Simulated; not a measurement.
**Non-collinear states of CrIr₃ (Pm-3m)**

```xyz
4
Lattice="3.8141 0.0000 0.0000 0.0000 3.8141 0.0000 0.0000 0.0000 3.8141" Properties=species:S:1:pos:R:3 pbc="T T T"
Cr    0.0000    0.0000    0.0000
Ir    0.0000    1.9071    1.9071
Ir    1.9071    1.9071    0.0000
Ir    1.9071    0.0000    1.9071
```

Geometry: a structure from the Materials Project; nothing is relaxed.

Settings: PBE, 9×9×9 k mesh, Fermi–Dirac smearing of 0.05 eV. PAW means the program on its default frozen-core files. Site moments are integrated in spheres about the atoms. Start moments (μB): Cr1 1.7, Ir2 0.2, Ir3 0.2, Ir4 0.2.

The runs use spinors without spin–orbit coupling, and in-plane angles count from x. Energies count from the run that starts parallel, which doesn't keep its pattern.

| state | ΔF PAW (meV/atom) | largest moment, PAW (μB) | size of M, PAW (μB/cell) | directions kept |
| --- | --- | --- | --- | --- |
| parallel moments on spinors | 0.0 | 1.69 | 1.16 | no |
| four moments towards the corners of a tetrahedron | 0.0 | 1.69 | 1.16 | no |
| in-plane start at Cr1 0°, Ir2 90°, Ir3 270°, Ir4 180° | 0.0 | 1.69 | 1.16 | no |
| start Cr1↑ Ir2↑ Ir3↓ Ir4↓ on spinors | 0.0 | 1.69 | 1.16 | no |

For the state «start Cr1↑ Ir2↑ Ir3↓ Ir4↓ on spinors», by PAW: Site moments (μB): Cr1 (0.00, 0.00, 1.69); Ir2 (0.00, 0.00, -0.18); Ir3 (0.00, 0.00, -0.18); Ir4 (0.00, 0.00, -0.18). Cell moment 1.16 μB.

Energy differences of a meV or two per atom are within the error of mesh and smearing.

The runs typed with the search for lower states off end where their start leads. Spin–orbit coupling is left out although heavy atoms are present. The magnetic state is the one that this cell and start allow. It needn't be the compound's measured order, which may need a larger cell or be absent. Left out because they lost a held moment or its direction: PAW, Ir3 and Ir4 tilted by 30° from z and held; PAW, Ir3 and Ir4 tilted by 60° from z and held; PAW, Ir3 and Ir4 tilted by 90° from z and held; PAW, Ir3 and Ir4 tilted by 120° from z and held; and 1 more.

Run times: 4 timed runs behind this (inputs of 4 atoms) needed 30 to 71 s of wall time each, on 2 threads of Arm Neoverse V1. Launch command: `dft run input.yaml --threads 2 --pin off --max-ram 6144MiB --backend cpu --events-out ev --progress --plain --runs-dir out`. The hosts were shared with other jobs. The program was a development build.
